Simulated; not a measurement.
Mn₃Ge, a database entry at a rescaled volume

```
CELL_PARAMETERS angstrom
3.86165 0.00000 0.00000
0.00000 3.86165 0.00000
0.00000 0.00000 3.86165
ATOMIC_POSITIONS crystal
Ge 0.00000 0.00000 0.00000
Mn 0.00000 0.50000 0.50000
Mn 0.50000 0.00000 0.50000
Mn 0.50000 0.50000 0.00000
```

Level: PBE, no spin polarisation; 420 eV; 9×9×9 Γ-centred mesh; fermi-dirac occupations (width 0.1 eV); the program, fixed geometry.

(1) Is the cell too large or too small?

(2) Describe some of the short contacts.

(3) Is there a gap?

(4) Which element gives electrons and which takes them?

(5) Are the atoms at rest?

Origin: a database entry at a rescaled volume. Caveats: no spin polarisation, so a magnetic state may lie lower; atoms or cell far from equilibrium.

## Answers

(1) The pressure is -29.8 GPa (compression positive), so with the atoms held at these fractions the cell would first shrink.

(2) Ge–Mn at 2.73 Å: least valence density 0.25 e/Å³ and ELF 0.30 there. Mn–Mn at 2.73 Å: least valence density 0.26 e/Å³ and ELF 0.34 there. Both are smooth PAW fields, read partly inside the augmentation spheres.

(3) It is a metal, with about 14 states/eV a cell as the mean within 0.25 eV of the Fermi level, mostly Mn d (95 %).

(4) Bader charges in e: Mn +0.16, Ge -0.47. In the mean Mn gives up most and Ge takes most.

(5) The forces vanish by the symmetry of the sites.

Run time: the run behind this (4 atoms in its input) took 20 s of wall time on one thread (processor not recorded). The program was a development build.
